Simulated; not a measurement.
A relaxation computed with an electronic-structure code, from input to last step.

```yaml
crystal:
  lattice:
    - [1.3556807617, 4.0342619034, -5.0066027533]
    - [-4.7020810859, -2.0171309517, -4.9874683974]
    - [-6.0577618476, 6.0513928551, 0.0191343559]
  atoms:
    - { symbol: Sn, position: [0.0077198491, 0.9946446826, 8.373e-05] }
    - { symbol: Ni, position: [0.6642231471, 0.3378954272, 0.6650785474] }
    - { symbol: Ni, position: [0.3308631311, 0.6734697589, 0.3316146667] }
    - { symbol: Sn, position: [0.6547430812, 0.0056206492, 0.5629319858] }
    - { symbol: Ni, position: [0.3227070836, 0.3400861782, 0.229294051] }
    - { symbol: Sn, position: [0.9958047241, 0.6700628595, 0.8984588536] }
    - { symbol: Sn, position: [0.9997782623, 0.3256406915, 0.1082518527] }
    - { symbol: Ni, position: [0.6695005648, 0.6640145746, 0.7714544867] }
    - { symbol: Sn, position: [0.3386876358, 0.9967623189, 0.43889567] }
    - { symbol: Sn, position: [0.2973228419, 0.8927607632, 0.7661366732] }
    - { symbol: Ni, position: [0.9621806261, 0.2281961257, 0.4361040691] }
    - { symbol: Sn, position: [0.6267431181, 0.5557245438, 0.1000324749] }
    - { symbol: Sn, position: [0.3666030835, 0.4409840159, 0.8987411111] }
    - { symbol: Ni, position: [0.0353875067, 0.7742180387, 0.5694967249] }
    - { symbol: Sn, position: [0.7025336598, 0.1079407775, 0.2328434387] }
    - { symbol: Sn, position: [0.6332619689, 0.6743300426, 0.4673721048] }
    - { symbol: Sn, position: [0.2982530968, 0.0150679571, 0.138279999] }
    - { symbol: Ni, position: [0.9691487016, 0.3423670472, 0.8020571655] }
    - { symbol: Ni, position: [0.0327347502, 0.6581275205, 0.1998425821] }
    - { symbol: Ni, position: [0.6985749034, 0.9916442817, 0.8652402243] }
    - { symbol: Sn, position: [0.359876341, 0.3207473341, 0.5296503113] }
  symmetry: { detect: false }
basis:
  ecutwfc: 420
kpoints:
  mp_grid: { grid: [2, 2, 2], shift: [0.5, 0.5, 0.5] }
hamiltonian:
  xc: pbesol
scf:
  occupations: { method: gaussian, width: 0.1 }
  lower_state_search: "off"
output:
  forces: true
  stress: true
  eigenvalues: true
relax:
  adjacent_minimum: "off"
  f_tol: 0.04
  max_steps: 50
  cell: { stress_tol: 0.3 }
```

```bash
dft run input.yaml --threads 4 --pin off --max-ram 9216MiB --backend cpu --events-out ev --progress --plain --runs-dir out
```

All numbers below come from DFT PBEsol, scalar-relativistic, plane waves, PAW.

Of 16 frames 9 are shown, positions in Å and forces in eV/Å; the SCF threshold varies from step to step. Steps run on the plane waves of an earlier cell, with a Pulay correction in the pressure. The basis is chosen afresh for the last frame, the zero of the energies, and at times for earlier ones too; energy and pressure can step there, also at an unchanged geometry. Where two frames share a geometry here, they differ by under 2 meV/atom and 0.3 GPa. Spin polarisation was left out; whether the Ni atoms would carry moments isn't shown by this run.

```xyz
21
Lattice="1.3557 4.0343 -5.0066 -4.7021 -2.0171 -4.9875 -6.0578 6.0514 0.0191" Properties=species:S:1:pos:R:3:forces:R:3 pbc="T T T" step=1 free_energy_over_end_meV_per_atom=777.15 pressure_GPa=18.14
Sn   -4.6669   -1.9747   -4.9994   -0.3170   -2.5857    2.0847
Ni   -4.7172    6.0227   -4.9980    0.1610    0.4440   -0.0105
Ni   -4.7270    1.9830   -5.0091   -0.1217   -0.0884    0.2369
Sn   -2.5489    6.0366   -3.2953   -0.3799    6.4499   -5.4321
Ni   -2.5506    2.0034   -3.3074   -0.2277    0.0680    0.0708
Sn   -7.2433    8.1027   -8.3103    0.6387   -4.4360    1.2134
Sn   -0.8316    4.0316   -6.6275   -2.7472    1.7616   -1.4569
Ni   -6.8879    6.0299   -6.6489    0.1378    0.0855   -0.1723
Sn   -6.8864    2.0117   -6.6586   -0.7980   -3.9309    5.3190
Sn   -8.4358    4.0349   -5.9265    1.2539    1.6400   -1.0416
Ni   -2.4104    6.0604   -5.9470    0.1842   -0.0368   -0.0874
Sn   -2.3694    2.0128   -5.9076   -2.5832   -2.2466    1.6127
Sn   -7.0209    6.0281   -4.0176    2.8801    1.8576   -2.2402
Ni   -7.0423    2.0273   -4.0277   -0.2724    0.0271    0.1784
Sn   -0.9656    4.0255   -4.0512   -0.6065   -1.4298    1.0872
Sn   -5.1435    4.0228   -6.5247    4.2048    2.7217    0.6695
Sn   -0.5042    2.0096   -1.5657    3.5616    2.6122   -1.4935
Ni   -5.1547    8.0728   -6.5443    0.2798   -0.4525   -0.1330
Ni   -4.2608    0.0139   -3.4425   -0.2201    0.6298    0.4987
Ni   -8.9572    6.0539   -8.4267   -0.0372   -0.3491    0.3130
Sn   -4.2288    4.0100   -3.3913   -4.9909   -2.7418   -1.2167
21
Lattice="1.4862 4.0524 -5.1573 -4.7848 -2.1055 -5.1013 -6.2021 6.0892 0.1471" Properties=species:S:1:pos:R:3:forces:R:3 pbc="T T T" step=3 free_energy_over_end_meV_per_atom=291.64 pressure_GPa=1.85
Sn   -4.7845   -2.2088   -5.0154   -0.2456   -0.6882    0.1779
Ni   -4.7122    6.0692   -5.0548    0.2566    0.3270    0.0073
Ni   -4.8211    1.9377   -5.0827   -0.3402   -0.1410    0.0037
Sn   -2.5622    6.2994   -3.5752    0.0629    0.9679   -1.5019
Ni   -2.6048    2.0140   -3.3463   -0.1816    0.2289    0.0120
Sn   -7.2126    7.8869   -8.3556    0.6544   -0.8136    0.3830
Sn   -0.9034    4.1275   -6.8816   -0.8057    0.4945   -0.4514
Ni   -6.9185    6.0053   -6.7321    0.3491   -0.1638    0.1679
Sn   -7.0595    1.8267   -6.5162   -0.6121   -0.5656    1.4602
Sn   -8.5422    4.1592   -6.0512    0.3725    0.9151   -0.6130
Ni   -2.4004    6.0627   -6.1024   -0.3917   -0.1562   -0.3914
Sn   -2.4973    1.8380   -5.9714   -0.4995   -0.5200    0.3569
Sn   -6.9825    6.1346   -4.0974    0.6392    0.5178   -0.2793
Ni   -7.1492    1.9861   -3.9940    0.4844    0.0600    0.5183
Sn   -1.0254    3.9460   -4.0763   -0.9178   -0.1524    0.2669
Sn   -4.9205    4.1344   -6.6932    1.2396    0.8458   -0.4173
Sn   -0.1900    2.1086   -1.7207    1.6985   -0.0306   -0.4707
Ni   -5.1641    8.0729   -6.6436    0.0810   -0.2391   -0.1251
Ni   -4.3465   -0.0328   -3.4818   -0.1056    0.1917    0.0733
Ni   -9.1038    5.9733   -8.4622   -0.3572   -0.2091    0.6050
Sn   -4.5779    3.8815   -3.3979   -1.3810   -0.8692    0.2177
21
Lattice="1.6349 4.0358 -5.1276 -4.7474 -2.1197 -4.9401 -6.2572 6.0307 0.2848" Properties=species:S:1:pos:R:3:forces:R:3 pbc="T T T" step=5 free_energy_over_end_meV_per_atom=151.30 pressure_GPa=0.59
Sn   -4.8212   -2.3579   -4.8065   -0.0883   -0.1368   -0.0589
Ni   -4.5910    6.0433   -4.8528   -0.0911   -0.0104   -0.1286
Ni   -4.7854    1.9162   -4.9844    0.0139    0.0771   -0.0901
Sn   -2.4291    6.4021   -3.6574    0.2375    0.4181   -0.6173
Ni   -2.6277    2.0446   -3.2774   -0.2235    0.1201   -0.0905
Sn   -6.9569    7.7102   -8.0965   -0.0358    0.0865   -0.2135
Sn   -0.8977    4.1695   -6.8534   -0.0598   -0.1929    0.0656
Ni   -6.7365    5.9020   -6.4434    0.3852   -0.0473    0.1625
Sn   -7.0985    1.7082   -6.0615   -0.1737   -0.1903    0.5200
Sn   -8.5263    4.2319   -5.9071    0.1501   -0.0207   -0.2625
Ni   -2.4462    6.0209   -6.1630   -0.6258    0.0415   -0.6126
Sn   -2.4466    1.7274   -5.8635    0.0109   -0.0693   -0.0015
Sn   -6.8151    6.1851   -3.8507    0.2703    0.2236    0.0539
Ni   -6.9169    1.9332   -3.5589    0.8233   -0.1864    0.7850
Sn   -1.0861    3.9132   -3.9689   -0.4174    0.2526    0.0814
Sn   -4.5847    4.2158   -6.6357    0.3683    0.3539   -0.0122
Sn    0.0150    2.1045   -1.7385   -0.2411    0.0151    0.3072
Ni   -4.9891    7.9276   -6.4811    0.1214   -0.2956    0.0975
Ni   -4.3990   -0.0276   -3.4236   -0.2347    0.2125   -0.2906
Ni   -9.0695    5.8441   -7.9817    0.1671   -0.2326    0.2830
Sn   -4.7784    3.6845   -3.1672   -0.3568   -0.4187    0.0223
21
Lattice="1.7046 4.1744 -5.1195 -4.6718 -2.0186 -4.7088 -6.3161 6.1322 0.2675" Properties=species:S:1:pos:R:3:forces:R:3 pbc="T T T" step=7 free_energy_over_end_meV_per_atom=75.82 pressure_GPa=0.44
Sn   -4.7825   -2.3372   -4.5064   -0.0587    0.0134    0.0422
Ni   -4.5475    6.1749   -4.7186   -0.0644   -0.1818   -0.0331
Ni   -4.6907    2.1810   -4.9390    0.0213    0.1972   -0.0927
Sn   -2.3222    6.7131   -3.8084    0.0863    0.1671   -0.3593
Ni   -2.6518    2.1912   -3.2433   -0.0104    0.0303   -0.0703
Sn   -6.7318    7.9159   -7.9582    0.1482    0.1512   -0.0220
Sn   -1.0078    4.3998   -6.8312   -0.2237   -0.1955   -0.0414
Ni   -6.6032    6.0824   -6.2557    0.2047    0.0164    0.0340
Sn   -7.1019    1.8520   -5.6857    0.0094   -0.0810    0.2750
Sn   -8.4903    4.4229   -5.7906    0.0147   -0.1031   -0.1274
Ni   -2.6357    6.3097   -6.3593   -0.4158    0.0273   -0.3931
Sn   -2.3252    1.7958   -5.8013    0.0192   -0.1353   -0.0628
Sn   -6.7454    6.4430   -3.7063    0.0011    0.1634    0.0594
Ni   -6.5956    2.0166   -3.1527    0.4577   -0.1773    0.3133
Sn   -1.1206    4.1026   -3.8851   -0.1316    0.1442    0.1428
Sn   -4.4777    4.3527   -6.4853    0.1569   -0.1426    0.0913
Sn   -0.0553    2.1282   -1.6410   -0.1427   -0.2020    0.2526
Ni   -4.7852    8.0154   -6.3326    0.1964   -0.3498    0.2358
Ni   -4.5521    0.2006   -3.4476   -0.3125    0.3406   -0.3058
Ni   -9.0004    6.1019   -7.6363    0.1475    0.0265    0.1816
Sn   -4.7571    3.8851   -3.1266   -0.1036    0.2909   -0.1199
21
Lattice="1.6398 4.3987 -5.1648 -4.6911 -1.8006 -4.5539 -6.4514 6.3180 0.0313" Properties=species:S:1:pos:R:3:forces:R:3 pbc="T T T" step=9 free_energy_over_end_meV_per_atom=29.57 pressure_GPa=0.13
Sn   -4.7615   -2.1180   -4.1573    0.0262    0.0390   -0.0152
Ni   -4.7096    6.3849   -4.7977    0.0075   -0.2287    0.2531
Ni   -4.7477    2.5660   -5.0028    0.0045    0.0241   -0.0812
Sn   -2.4290    7.0626   -4.1455   -0.0820    0.0508    0.0559
Ni   -2.7529    2.4043   -3.2983    0.0763   -0.0121   -0.0345
Sn   -6.6617    8.4719   -8.0289    0.2667    0.2102    0.1529
Sn   -1.3149    4.7440   -6.9499   -0.0229   -0.0810   -0.1668
Ni   -6.6862    6.4954   -6.4005   -0.0941   -0.0435   -0.0375
Sn   -7.1773    2.1712   -5.6240    0.0832   -0.0098   -0.0857
Sn   -8.6115    4.7915   -5.9056   -0.0195    0.0145   -0.0581
Ni   -2.9321    6.7129   -6.6754    0.0819   -0.0535    0.0517
Sn   -2.3774    2.0297   -5.8311   -0.0768   -0.0070   -0.0265
Sn   -6.9292    6.9296   -3.9167    0.0166    0.1786   -0.0644
Ni   -6.5409    2.2329   -3.0827   -0.1424    0.0195   -0.1555
Sn   -1.2661    4.3692   -3.9316    0.0307   -0.1172    0.0878
Sn   -4.6076    4.6345   -6.5698   -0.0782   -0.0463   -0.0683
Sn   -0.1275    2.0747   -1.5203    0.0877   -0.0905    0.0522
Ni   -4.8189    8.2976   -6.2446    0.0485   -0.0419    0.1142
Ni   -4.7583    0.5575   -3.5305   -0.0339    0.0439    0.0707
Ni   -9.1405    6.5854   -7.6557   -0.0700   -0.0260   -0.1121
Sn   -4.9067    4.2705   -3.1978   -0.1098    0.1770    0.0674
21
Lattice="1.5986 4.4352 -5.1751 -4.7232 -1.7502 -4.5563 -6.4816 6.3431 -0.0506" Properties=species:S:1:pos:R:3:forces:R:3 pbc="T T T" step=10 free_energy_over_end_meV_per_atom=18.35 pressure_GPa=0.12
Sn   -4.7504   -2.0676   -4.0848    0.0468   -0.0190   -0.0326
Ni   -4.7858    6.3383   -4.8074   -0.0032   -0.2839    0.2693
Ni   -4.8004    2.6294   -5.0448   -0.0064    0.0020   -0.0603
Sn   -2.5134    7.1404   -4.2379   -0.0958    0.0711    0.1145
Ni   -2.7879    2.4340   -3.3799    0.0215   -0.0190   -0.0558
Sn   -6.5887    8.6542   -8.0415    0.2001    0.1432    0.1485
Sn   -1.3669    4.8137   -7.0217    0.0721   -0.0310   -0.1142
Ni   -6.7676    6.5835   -6.5046   -0.1734   -0.0295   -0.0376
Sn   -7.2091    2.2233   -5.7069    0.0516    0.0273   -0.0547
Sn   -8.6667    4.8668   -5.9606    0.0739   -0.0046   -0.0289
Ni   -3.0012    6.7499   -6.7392    0.0748   -0.0204    0.0825
Sn   -2.4628    2.0956   -5.9331   -0.0217   -0.0207   -0.0293
Sn   -6.9785    7.1591   -4.0635    0.0608    0.1743   -0.1017
Ni   -6.5937    2.2737   -3.1456   -0.0573   -0.0409   -0.1546
Sn   -1.3294    4.4187   -4.0039   -0.0060   -0.0769    0.0050
Sn   -4.7185    4.6905   -6.6451   -0.0788   -0.0418   -0.0250
Sn   -0.1321    2.0205   -1.4560    0.0318   -0.0163    0.0212
Ni   -4.8496    8.3055   -6.1725    0.0044    0.0275    0.0760
Ni   -4.7971    0.6210   -3.5321   -0.0408    0.0500    0.0716
Ni   -9.2923    6.6196   -7.7559   -0.1424   -0.0291   -0.1113
Sn   -4.9741    4.3054   -3.1899   -0.0117    0.1382    0.0171
21
Lattice="1.4985 4.4737 -5.2310 -4.7737 -1.6613 -4.6324 -6.5053 6.3658 -0.2062" Properties=species:S:1:pos:R:3:forces:R:3 pbc="T T T" step=12 free_energy_over_end_meV_per_atom=2.85 pressure_GPa=0.12
Sn   -4.7162   -2.0099   -4.0653   -0.0524   -0.0510   -0.0157
Ni   -4.9442    6.1830   -4.7753   -0.0121   -0.0823    0.0781
Ni   -4.8857    2.7134   -5.2211    0.0005    0.0581    0.0495
Sn   -2.7363    7.3205   -4.4266    0.0115   -0.0108    0.0475
Ni   -2.8616    2.5111   -3.5967   -0.0471   -0.0371   -0.0498
Sn   -6.4456    8.9032   -8.0789    0.0992   -0.0354    0.0465
Sn   -1.4036    4.9266   -7.2933    0.0933    0.0939    0.0759
Ni   -6.9820    6.7292   -6.7754   -0.0243   -0.0497   -0.0184
Sn   -7.2453    2.2878   -5.9414    0.0233    0.0569   -0.0290
Sn   -8.7112    4.9672   -6.1103    0.0365    0.0119   -0.0144
Ni   -3.1182    6.7443   -6.8641    0.0230    0.0340    0.0093
Sn   -2.5968    2.2058   -6.1794   -0.0506   -0.0049    0.0463
Sn   -7.0150    7.5574   -4.4213   -0.0357    0.0891   -0.0052
Ni   -6.6751    2.3052   -3.3487   -0.0690   -0.0375   -0.0614
Sn   -1.4859    4.5533   -4.2516    0.0280   -0.0299   -0.0882
Sn   -4.9556    4.8158   -6.8314   -0.0119    0.0245    0.0302
Sn   -0.1780    1.9165   -1.3856   -0.0170    0.0094   -0.0417
Ni   -4.9311    8.2514   -6.0997   -0.0379    0.0330   -0.0198
Ni   -4.8472    0.7089   -3.5943   -0.0078   -0.0552    0.0155
Ni   -9.5662    6.6712   -7.9746   -0.0031   -0.0543   -0.0166
Sn   -4.9551    4.2421   -3.1995    0.0533    0.0366   -0.0381
21
Lattice="1.4772 4.4906 -5.2739 -4.7598 -1.6379 -4.6658 -6.4812 6.3703 -0.2421" Properties=species:S:1:pos:R:3:forces:R:3 pbc="T T T" step=14 free_energy_over_end_meV_per_atom=1.42 pressure_GPa=0.04
Sn   -4.6927   -2.0194   -4.0829   -0.0098    0.0026    0.0018
Ni   -4.9750    6.1892   -4.7892   -0.0164   -0.0176   -0.0076
Ni   -4.8933    2.7464   -5.2686   -0.0088    0.0110    0.0164
Sn   -2.7496    7.3299   -4.4937    0.0028   -0.0222    0.0065
Ni   -2.8916    2.5295   -3.6836    0.0465   -0.0096   -0.0139
Sn   -6.4153    8.9229   -8.1350    0.0095   -0.0142    0.0236
Sn   -1.3394    5.0054   -7.3614   -0.0197   -0.0022    0.0268
Ni   -6.9584    6.7396   -6.8568   -0.0062    0.0048   -0.0068
Sn   -7.2328    2.3378   -6.0308    0.0075    0.0099   -0.0156
Sn   -8.6748    5.0196   -6.1567   -0.0118   -0.0279   -0.0010
Ni   -3.1047    6.7829   -6.9518    0.0080   -0.0093    0.0029
Sn   -2.6244    2.2490   -6.2653   -0.0016    0.0225   -0.0283
Sn   -7.0167    7.6516   -4.5179   -0.0055    0.0267    0.0104
Ni   -6.6612    2.2886   -3.4260   -0.0077    0.0109    0.0021
Sn   -1.4847    4.5676   -4.3417   -0.0126   -0.0017    0.0148
Sn   -4.9519    4.8702   -6.8816   -0.0006   -0.0176   -0.0024
Sn   -0.1859    1.9147   -1.3688    0.0010    0.0030    0.0063
Ni   -4.9302    8.2522   -6.1470    0.0035    0.0156   -0.0136
Ni   -4.8141    0.6863   -3.6008    0.0093   -0.0045    0.0047
Ni   -9.5618    6.6719   -8.0403    0.0073    0.0066   -0.0175
Sn   -4.9375    4.2555   -3.2330    0.0051    0.0131   -0.0096
21
Lattice="1.4603 4.4885 -5.2809 -4.7576 -1.6208 -4.6751 -6.4943 6.3833 -0.2530" Properties=species:S:1:pos:R:3:forces:R:3 pbc="T T T" step=16 free_energy_over_end_meV_per_atom=0.00 pressure_GPa=0.06
Sn   -4.6896   -2.0031   -4.0927    0.0055   -0.0025   -0.0038
Ni   -5.0226    6.2010   -4.8160    0.0099    0.0100    0.0026
Ni   -4.8992    2.7620   -5.2745    0.0025   -0.0052   -0.0072
Sn   -2.7779    7.3165   -4.5037    0.0012    0.0127   -0.0046
Ni   -2.8820    2.5264   -3.6992   -0.0285    0.0013    0.0108
Sn   -6.4308    8.9472   -8.1444    0.0009   -0.0045   -0.0217
Sn   -1.3678    5.0098   -7.3606    0.0099    0.0239   -0.0174
Ni   -6.9816    6.7561   -6.8788   -0.0012   -0.0001    0.0032
Sn   -7.2392    2.3584   -6.0381   -0.0049   -0.0035    0.0012
Sn   -8.6937    5.0393   -6.1654    0.0047    0.0223    0.0041
Ni   -3.1254    6.7980   -6.9714    0.0061    0.0001   -0.0132
Sn   -2.6377    2.2689   -6.2908   -0.0084   -0.0144    0.0189
Sn   -7.0439    7.6898   -4.5425    0.0011   -0.0107    0.0039
Ni   -6.6649    2.3117   -3.4310   -0.0036   -0.0159   -0.0059
Sn   -1.4942    4.5730   -4.3394    0.0013   -0.0067   -0.0008
Sn   -4.9690    4.8795   -6.9022   -0.0022    0.0125    0.0085
Sn   -0.1923    1.9135   -1.3714    0.0022    0.0040   -0.0066
Ni   -4.9502    8.2662   -6.1702    0.0014    0.0010    0.0179
Ni   -4.8133    0.7016   -3.6108   -0.0063    0.0044   -0.0012
Ni   -9.5802    6.6969   -8.0684    0.0032   -0.0151    0.0061
Sn   -4.9328    4.2746   -3.2496    0.0052   -0.0136    0.0053
```

It took 5.3 min on 4 threads of Arm Neoverse V1 (shared host), peak memory 1.7 GiB.

The k mesh is coarse.